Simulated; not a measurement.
(001) slab cut from the bulk of Bi₂Te₃, 15 Å of vacuum:

```xyz
6
Lattice="4.4465 0.0000 0.0000 -2.2233 3.8508 0.0000 0.0000 0.0000 25.7229" Properties=species:S:1:pos:R:3 pbc="T T T"
Te    2.2233    1.2836    7.5000
Bi    0.0000    0.0000    9.5548
Te    0.0000    2.5672   11.2734
Te    2.2233    1.2836   14.4495
Bi    0.0000    0.0000   16.1681
Te    0.0000    2.5672   18.2229
```

Level of theory: DFT PBE, scalar-relativistic, plane waves, PAW. Cutoff 420 eV; k points 9×9×1 on the computed 6-atom cell (Γ-centred); Gaussian smearing, width 0.05 eV; no spin polarisation. A dipole correction removes the field between periodic images along c.

This base run converges in 9 iterations with a largest force of 0.886 eV/Å and a work function of 5.77 eV on the top face.

One setting at a time is then changed, some of them on purpose to poor values; changes count from the base run, energies are extrapolated to zero smearing, atoms stay where they are, a change of functional drops any dispersion correction, and risky runs are capped at 50 to 100 iterations. The slab isn't stoichiometric (BiTe2).

Q: What does each change do? k mesh 4×4×1; vacuum of 3 Å; functional LDA; occupations methfessel-paxton 0.2 eV; vacuum of 22 Å; cutoff 700 eV; n_extra_bands = 1; cutoff 550 eV; at most 5 SCF iterations.

A:
| change | outcome | SCF iterations | ΔE (meV/atom) | Δφ top (eV) | largest force (eV/Å) | largest change of a force (eV/Å) |
| --- | --- | --- | --- | --- | --- | --- |
| k mesh 4×4×1 | converged | 10 | +21.8 | -0.09 | 0.806 | 0.080 |
| vacuum of 3 Å | converged with warnings | 10 | -35.4 | -4.48 | 0.870 | 0.315 |
| functional LDA | converged | 9 |  | +0.23 | 0.801 | 0.351 |
| occupations methfessel-paxton 0.2 eV | converged | 8 | -0.2 | 0.00 | 0.898 | 0.033 |
| vacuum of 22 Å | converged | 9 | 0.0 | 0.00 | 0.886 | 0.000 |
| cutoff 700 eV | converged | 9 | -1.1 | 0.00 | 0.886 | 0.000 |
| n_extra_bands = 1 | converged | 9 | 0.0 | 0.00 | 0.886 | 0.000 |
| cutoff 550 eV | converged | 9 | -1.0 | 0.00 | 0.886 | 0.000 |
| at most 5 SCF iterations | not converged | 5 |  |  |  |  |

Spin-orbit coupling is left out, which matters for the bands of heavy elements. In some of the runs (vacuum 3) charge leaks into the vacuum, so their work functions can be off.

Cost: 10 runs of about 5.9 core-minutes in all, on Intel Xeon Processor @ 2.70GHz (shared hosts).